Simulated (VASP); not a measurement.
**CeH3 under changes of volume**

One of the cells (10.161 Å³/atom); the others are scaled copies at fixed shape and fractional positions:

```xyz
4
Lattice="-1.8269 1.8269 3.0445 1.8269 -1.8269 3.0445 1.8269 1.8269 -3.0445" Properties=species:S:1:pos:R:3 pbc="T T T"
Ce    0.0000    0.0000    0.0000
H     0.0000    0.0000    3.0445
H     1.8269    0.0000    1.5223
H     0.0000    1.8269    1.5223
```

The cell comes from a database or a generator and needn't be the stable form of this composition.

- Program: VASP 6.6.1
- Functional: PBE
- Potentials or basis: VASP PAW PBE potentials, release 64 (Ce, H)
- Cutoff: 520 eV
- k mesh: 10 × 10 × 10
- Occupations: fermi-dirac, width 0.05 eV
- Spin: collinear spin, ferromagnetic start
- Starting moments: [1.0, 0.0, 0.0, 0.0] μB

```tsv
volume (Å³/atom)	energy over the lowest point (meV/atom)	pressure (GPa)
9.364	8.51	5.1
9.563	3.31	3.1
9.762	0.29	1.4
10.161	0.00	-1.6
10.360	?	?
10.559	6.39	-4.0
```

Problem. What does the run at 10.360 Å³/atom give?

Solution. Energy over the lowest point 2.43 meV/atom; pressure -2.9 GPa.

Worked out: A Birch-Murnaghan fit of order 3 (a polynomial in V^(-2/3)) to the other rows has its minimum at 9.97 Å³/atom with B0 = V·E''(V) = 73 GPa and B' = 3.4 at fixed shape and positions, which overstates the stiffness. It gives 2.43 meV/atom at 10.360 Å³/atom, against the run's 2.43, and -dE/dV = -2.6 GPa, against -2.9.

Energies are extrapolated to zero smearing.

Caveats: the magnetic or orbital state may not be the lowest; without U or exact exchange the f levels are misplaced, which can close gaps and shift moments and volumes.

Cost: 6 timed runs behind this (PBE equation of state; inputs of 4 atoms) needed 5.6 to 9.5 min of wall time each (median 6.3 min), on one MPI rank of AMD EPYC 7R43 (Zen 3). Launch command: `mpirun -np 1 vasp_std > vasp.out`. The hosts were shared, so the times are rough.
